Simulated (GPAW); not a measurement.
Runs of GPAW 26.7.0 on P. Symmetry: Cmce, No. 64, orthorhombic system. Conventional cell: a = 3.295 Å, b = 10.930 Å, c = 4.544 Å, α = 90.00°, β = 90.00°, γ = 90.00°. Around P (site symmetry m) lie 3 P at 2.20 to 2.25 Å. 

| task | level | potentials or basis | cell | cutoff (eV) | optimizer | fmax | max steps | band path | band points | grid spacing | gap on the mesh (eV) | pressure (GPa) | V0 of scaled cells (Å³/atom) | relaxed volume (Å³/atom) | B0 (GPa) | largest force (eV/Å) |
| --- | --- | --- | --- | --- | --- | --- | --- | --- | --- | --- | --- | --- | --- | --- | --- | --- |
| equation of state | vdW-DF-cx | GPAW PAW data sets (gpaw-data 1.2.1), pw | as given | 600 | - | - | - | - | - | - | - | - | 20.72 | - | 74 | - |
| equation of state | PBE | PAW data sets generated in the run's folder for this functional, pw | as given | 600 | - | - | - | - | - | - | - | - | 21.14 | - | (a) | - |
| relaxation of cell and atoms | PBEint | PAW data sets generated in the run's folder for this functional, pw | relaxed | 600 | LBFGS | 0.02 eV/Å | 60 | - | - | - | none | 0.0 | - | 17.54 | - | - |
| band structure | PBE | SG15 ONCV 1.2, pw | as given | 1100 | - | - | - | GXSRAZGYX1A1TY,ZT | 100 | - | - | (c) | - | - | - | 0.35 |
| band structure | PW91 | PAW data sets generated in the run's folder for this functional, pw | as given | 600 | - | - | - | GXSRAZGYX1A1TY,ZT | 80 | - | - | 2.4 | - | - | - | 0.38 |
| relaxation of cell and atoms | OLYP+D4 | PAW data sets generated in the run's folder for this functional, pw | relaxed | 600 | LBFGS | 0.01 eV/Å | 40 | - | - | - | none | 0.0 | - | 12.87 | - | 0.01 |
| equation of state | PBE | GPAW PAW data sets (gpaw-data 1.2.1), fd | as given | - | - | - | - | - | - | 0.16 Å | - | - | (b) | - | 71 | - |
| band structure | PBE | GPAW PAW data sets (gpaw-data 1.2.1), lcao:dzp | as given | - | - | - | - | GXSRAZGYX1A1TY,ZT | 60 | 0.2 Å | - | - | - | - | - | 0.67 |
| band structure | PBE | JTH PAW 2.0, PBE, pw | as given | 600 | - | - | - | GXSRAZGYX1A1TY,ZT | 60 | - | - | 1.8 | - | - | - | 0.31 |
| band structure | RPBE | the program's PAW data sets (release 1.2.1) made for this functional, pw | as given | 600 | - | - | - | GXSRAZGYX1A1TY,ZT | 60 | - | - | 4.2 | - | - | - | 0.40 |
| band structure | PBE | GPAW PAW data sets (gpaw-data 1.2.1), pw | as given | 600 | - | - | - | GXSRAZGYX1A1TY,ZT | 60 | - | - | 2.4 | - | - | - | 0.37 |
| band structure | PBE | PAW data sets generated in the run's folder for this functional, pw | as given | 600 | - | - | - | GXSRAZGYX1A1TY,ZT | 80 | - | - | 2.4 | - | - | - | 0.37 |

Alike in all rows: no spin polarisation; k mesh 5 × 5 × 4; smearing fermi-dirac 0.05 eV; the mesh is coarse, so values aren't converged.

Q: Estimate the missing entries.

A: (a) 69; (b) 21.04; (c) 2.2.

Caveats: some runs use coarse meshes; the cell was scaled at fixed shape and fractional positions, which overstates the stiffness of a crystal with free parameters, most of all of layers and chains (some runs); the real-space grid changes only in steps as the cell moves (some runs); the real-space grid adds noise to forces (some runs); real-space grids are poor in so skewed a cell (some runs); the PAW data sets were made with another functional, which shifts forces and pressure a little (some runs); the volume moved by over 15 % at a fixed basis, so the end points are rough (some runs); pairwise dispersion overbinds metals, which lowers pressure and volume (some runs).

A k mesh can miss the band edges.

A gap of «none» marks a metal or a gap under the smearing width.

Not every run made on this cell is shown here.

Wall time of the runs with 4 atoms in the input: RPBE band structure, 91 s; PW91 band structure, 2.3 min; PBE band structure (5 runs), 32 s to 8.3 min each; vdW-DF-cx equation of state, 5.8 min; PBE equation of state (2 runs), 5.7 to 13 min each; OLYP+D4 cell relaxation, 12 min; PBEint cell relaxation, 16 min. They ran on one thread of various Arm Neoverse and Intel Xeon processors. Each time covers all that its run computed. The hosts were shared with other jobs.
